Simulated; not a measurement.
The system is EuZn2P2.

```
Eu Zn P
1.0
     4.06419    0.00000    0.00000
    -2.03209    3.51969    0.00000
     0.00000    0.00000    6.91073
Eu Zn P
1 2 2
Direct
  0.00000 0.00000 0.00000
  0.33333 0.66667 0.63406
  0.66667 0.33333 0.36594
  0.33333 0.66667 0.27023
  0.66667 0.33333 0.72977
```

The cell is a database's computed one.

| Item | Value |
| --- | --- |
| Program | unnamed code |
| Task | relaxation of cell and atoms |
| Functional | PBE |
| Dispersion | D4 |
| Potentials or basis | built-in PAW |
| Cutoff | 420 eV (not typed: the program's choice for these potentials) |
| k mesh | 8 × 8 × 4 |
| Occupations | fermi-dirac, width 0.05 eV |
| Spin | collinear spin, ferromagnetic start |
| Starting moments | [7.0, 0.0, 0.0, 0.0, 0.0] μB |

At the start: volume 19.77 Å³/atom.

Problem. Where does the relaxation end?

Solution. It ends after 5 steps and the volume is 19.06 Å³/atom (-3.6 %); space group P-3m1 (No. 164, to 0.05 Å); moment 6.99 μB per cell.

Step by step:
| step | energy change (eV) | largest force (eV/Å) | volume (Å³) |
| --- | --- | --- | --- |
| 1 | 0.0000 | 0.1782 | 98.86 |
| 2 | -0.0289 | 0.2149 | 94.38 |
| 3 | -0.0363 | 0.0031 | 95.38 |
| 4 | -0.0364 | 0.0017 | 95.29 |
| 5 | -0.0347 | 0.0019 | 95.29 |

Final structure:
```
Eu Zn P
1.0
     4.03494    0.00000    0.00000
    -2.01747    3.49436    0.00000
     0.00000    0.00000    6.75837
Eu Zn P
1 2 2
Direct
  0.00000 0.00000 0.00000
  0.33333 0.66667 0.63505
  0.66667 0.33333 0.36495
  0.33333 0.66667 0.26521
  0.66667 0.33333 0.73479
```

Caveat: the plane-wave basis is chosen anew once the cell has moved, so the energies of steps on either side of that aren't comparable; a cell with one magnetic atom can't hold antiferromagnetic order, which such compounds often take; without U or exact exchange the f levels are misplaced, which can close gaps and shift moments and volumes; pairwise dispersion overbinds metals, which lowers pressure and volume.

The PBE+D4 cell relaxation behind this (5 atoms in its input) took 94 s of wall time on 2 threads of Intel Xeon at 2.5 GHz (Skylake/Cascade Lake), with a peak memory of 0.58 GiB. Launch command: `dft run input.yaml --threads 2 --pin off --max-ram 5632MiB --backend cpu --events-out ev --progress --plain --runs-dir out`. The host was shared, and the program was a development build.
